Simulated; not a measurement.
A first try at a convergence test of the k-point mesh of AlAs, space group Fm-3m, using the program's Python interface.

`alas_kconv.py`:
```python
import dft
import pandas as pd

alas = (
    dft.Lattice.from_parameters(3.745482, 3.745482, 3.745482, alpha=60.0, beta=60.0, gamma=60.0)
    .atom('Al', (0.5, 0.5, 0.5))
    .atom('As', (0.0, 0.0, 0.0))
)

setup = (
    alas.calculation()
    .functional('pbesol')
    .occupations('fixed')
)

rows = []
for value in [(4, 4, 4), (6, 6, 6), (8, 8, 8), (10, 10, 10)]:
    rep = setup.kpoints(mesh=value).run(threads=1, backend='cpu').report
    rows.append((value, rep['free_energy_ev'] / len(rep['lattice']['sites']), rep['n_iterations'], rep['n_kpoints']))

table = pd.DataFrame(rows, columns=['mesh', 'F/atom (eV)', 'iterations', 'k-points'])
print(table.round(5).to_string(index=False))

for row in rows[:-1]:
    shift = 1000 * (row[1] - rows[-1][1])
    print(f'{row[0]}: {shift:+.2f} meV/atom' + ('  (within 1 meV)' if abs(shift) < 1 else ''))
```

Output of `python alas_kconv.py`:
```text
DeckWarning: basis.ecutwfc = 420 eV, auto-derived from the records' recommended cutoffs: set by Al (normal level)
RunWarning: iter 1: σ=0 fill of 9 bands saw a band overlap (occupied 9.4471 eV > unoccupied 7.1752 eV) — on an unconverged iterate often a transient of an unconverged empty band; one that stands at [...]
RunWarning: the bands overlap at the fill by count (9 filled at each k-point of a channel): the highest filled level, 9.528801 eV at k-index 0, stands 2.4254 eV over the lowest empty one, 7.103426 eV [...]
        mesh  F/atom (eV)  iterations  k-points
   (4, 4, 4)  -2668.75458           6         8
   (6, 6, 6)  -2668.90609           6        16
   (8, 8, 8)  -2668.93401           6        29
(10, 10, 10)  -2668.94093           6        47
(4, 4, 4): +186.35 meV/atom
(6, 6, 6): +34.84 meV/atom
(8, 8, 8): +6.92 meV/atom
```
(Warnings from the package without file and line, shortened, repeats left out.)

The script ran to its end, but the result can't be trusted. Why?

The fault: fixed occupations, though the bands overlap at this level of theory. The correction:

```diff
--- before
+++ after
@@ -12,3 +12,3 @@
     .functional('pbesol')
-    .occupations('fixed')
+    .occupations('fermi_dirac', width=0.05)
 )
```

With that change:

Output of `python alas_kconv.py`:
```text
DeckWarning: basis.ecutwfc = 420 eV, auto-derived from the records' recommended cutoffs: set by Al (normal level)
        mesh  F/atom (eV)  iterations  k-points
   (4, 4, 4)  -2668.86733           6         8
   (6, 6, 6)  -2669.01467           6        16
   (8, 8, 8)  -2669.01825           7        29
(10, 10, 10)  -2669.01674           7        47
(4, 4, 4): +149.42 meV/atom
(6, 6, 6): +2.07 meV/atom
(8, 8, 8): -1.50 meV/atom
```
(Warnings from the package without file and line.)

Notes:
- The structure comes from a database of computed cells and needn't be a stable or known phase.
- Shifts are counted from the finest mesh, which is itself no proven limit.
- Run time: 4.4 s on 1 thread of Arm Neoverse V1, on a shared host, peak memory 0.4 GiB.
